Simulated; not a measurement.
**LiMg: moving Mg off its site**

LiMg, R-3m, a = 3.092 Å, c = 15.243 Å (as given, not relaxed at this level: 0.2 GPa). The structure is a Materials Project entry; whether it is the stable form wasn't checked. The program: PBE, PAW, 420 eV, Γ-centred 18×18×18 mesh on 2 atoms, Gaussian smearing 0.15 eV; no spin polarisation.

```xyz
2
Lattice="1.5458 0.8924 5.0811 -1.5458 0.8924 5.0811 0.0000 -1.7849 5.0811" Properties=species:S:1:pos:R:3 pbc="T T T"
Li    0.0000    0.0000    0.0000
Mg    0.0000    0.0000    7.6216
```

Atom 2 (Mg) moves by x along the unit vector (0.000, 0.000, 1.000), with its periodic images; all else is held. y is the free energy of the cell over the start, F the force along the path summed over the moved atoms. Symmetry makes y even in x.

| x (Å) | y (meV) | F (eV/Å) |
| --- | --- | --- |
| -0.1000 | ? | ? |
| -0.0500 | 2.41 | 0.10 |
| 0.0000 | 0.00 | 0.00 |
| 0.0250 | 0.60 | -0.05 |
| 0.0750 | 5.42 | -0.14 |
| 0.0875 | 7.38 | -0.17 |

Question: Fit y = c2 x² + c4 x⁴ to the energies of the other rows, give the force constant, and predict energy and force of the missing row.

Answer: Least squares on the rows shown. y = 963.2 x² + 86.98 x⁴. The force constant is 2 c2 = 1.93 eV/Å² (for all images moving together, not for a lone atom). The force −dy/dx at the missing row is 0.19 eV/Å (computed 0.19). At x = -0.1000 the fit asked for gives 9.64 meV. The run gave 9.65 meV, so the fit is 0.01 meV too low, a small miss on the scale of the series.

Cost: 6 of the runs behind this (PBE single point; inputs of 2 atoms) needed 12 to 20 s of wall time each (median 19 s), on one thread (processor not recorded). The program was a development build.
